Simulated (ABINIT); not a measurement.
Runs of ABINIT 10.8.3 (patched build) on ScS. The structure is cubic, space group Fm-3m (No. 225). The conventional cell has a = 5.166 Å, b = 5.166 Å, c = 5.166 Å, α = 90.00°, β = 90.00°, γ = 90.00°. Sc (site symmetry m-3m) is surrounded by 6 S at 2.58 Å. S (site symmetry m-3m) is surrounded by 6 Sc at 2.58 Å. 

| task | level | potentials or basis | k mesh | cutoff (eV) | fine-grid cutoff | gap on the mesh (eV) | pressure (GPa) | V0 of scaled cells (Å³/atom) | B0 (GPa) |
| --- | --- | --- | --- | --- | --- | --- | --- | --- | --- |
| single point | PBEsol | JTH PAW PBE v2.0 | 12 × 12 × 12 | 544 | 1088.46 eV | none | -1.1 | - | - |
| band structure | SOGGA | JTH PAW PBE v2.0 | 9 × 9 × 9 | 544 | 1088.46 eV | none | -2.3 | - | - |
| band structure | SCAN | JTH PAW PBE v2.0 | 9 × 9 × 9 | 653 | 1251.72 eV | none | (a) | - | - |
| band structure | revPBE | JTH PAW PBE v2.0 | 9 × 9 × 9 | 544 | 1088.46 eV | none | 5.1 | - | - |
| equation of state | revPBE | JTH PAW PBE v2.0 | 9 × 9 × 9 | 544 | 1088.46 eV | - | - | (b) | (c) |
| equation of state | BP86+D3(BJ) | JTH PAW PBE v2.0 | 9 × 9 × 9 | 544 | 1088.46 eV | - | - | 16.32 | 120 |

Alike in all rows: no spin polarisation; cell as given; smearing fermi-dirac 0.05 eV.

Q: Fill in the values left out.

A: (a) 2.6; (b) 18.11; (c) 95.

Caveats: the PAW data sets were made with another functional, which shifts forces and pressure a little; pressures at fixed basis lie under the slope of the energies (some runs).

A gap of «none» marks a metal or a gap under the smearing width.

Runs at the PBE level aren't shown here.

Wall time of the runs with 2 atoms in the input: PBEsol single point, 52 s; revPBE band structure, 67 s; SOGGA band structure, 92 s; revPBE equation of state, 1.9 min; BP86+D3(BJ) equation of state, 2 min; SCAN band structure, 5.3 min. They ran on one thread of Arm Neoverse V1. Launch command: `abinit run.abi > log 2>&1`. The times give a sense of scale, and aren't a controlled comparison. The hosts were shared with other jobs, which can slow a run.
